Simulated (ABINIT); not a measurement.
Crystal: Sn2Ir.

```
Ir Sn
1.0
     0.00000    3.16900    3.16900
     3.16900    0.00000    3.16900
     3.16900    3.16900    0.00000
Ir Sn
1 2
Direct
  0.00000 0.00000 0.00000
  0.75000 0.75000 0.75000
  0.25000 0.25000 0.25000
```

Program: ABINIT 10.8.3 (patched build). Alike in all runs: task band structure; potentials or basis JTH PAW PBE v2.0; no spin polarisation; cell as given; k mesh 7 × 7 × 7; cutoff (eV) 707; smearing fermi-dirac 0.05 eV.

Task: Order these runs on this cell by their pressure, lowest first.
A. level LDA
B. level PBEsol
C. level BLYP
D. level r2SCAN

Result: A (-2.7 GPa), B (-0.1 GPa), D (1.4 GPa), C (12.4 GPa).

Caveats: the PAW data sets were made with another functional, which shifts forces and pressure a little.

Time and hardware: 4 timed runs behind this (inputs of 3 atoms) needed 4.2 to 12 min of wall time each, on one thread of Arm Neoverse V2. The hosts were shared with other jobs, which can slow a run.
